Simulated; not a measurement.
Crystal: ZrO2.

```
Zr O
1.0
     5.14870    0.00000    0.00000
     0.00000    5.20230    0.00000
    -0.84776    0.00000    5.25516
Zr O
4 8
Cartesian
  0.8210 2.3946 3.7259
  3.0560 4.9958 4.1568
  3.4799 2.8077 1.5293
  1.2449 0.2065 1.0983
  -0.3601 0.8766 4.4474
  4.2372 3.4777 3.4353
  4.6611 4.3257 0.8077
  0.0637 1.7246 1.8199
  1.4816 3.8710 5.1459
  2.3954 1.2699 2.7369
  2.8193 1.3313 0.1093
  1.9055 3.9324 2.5183
```

Base run:

```yaml
Program: an electronic-structure code
Functional: RPBE
Potentials_or_basis: built-in PAW
Cutoff: "420 eV (not typed: the program's choice for these potentials)"
k_mesh: 5 × 5 × 5
Occupations: fermi-dirac, width 0.05 eV
Spin: no spin polarisation
```

Its results: band gap on the k mesh 3.75 eV, indirect (least direct gap 3.80 eV); pressure 9.2 GPa; largest force 0.152 eV/Å.

Problem. The run is repeated on the same cell with these changes: functional from RPBE to PBE; cutoff from 420 eV (not typed: the program's choice for these potentials) to 600 eV. What comes out?

Solution. Band gap on the k mesh 3.69 eV, indirect (least direct gap 3.75 eV); pressure 4.9 GPa; largest force 0.140 eV/Å.

PBE binds more tightly than RPBE, so the same cell stands under less pressure.

Caveats: the PAW data sets come from PBE, with cores solved anew for the run's functional, which leaves a small shift of forces and pressure (some runs); odd divisions of the mesh miss points on the zone boundary, where band edges often lie, so the gap on the mesh can be too wide (some runs).

Wall times with 12 atoms in the input: PBE single point, 3.3 s; RPBE band structure, 5.5 s. They ran on 4 threads of AMD EPYC 9R45 (Zen 5). Launch command: `dft run input.yaml --threads 4 --pin off --max-ram 11264MiB --backend cpu --events-out ev --progress --plain --runs-dir out`. The times give a sense of scale, and aren't a controlled comparison. The hosts were shared, so the times are rough. The program was a development build.
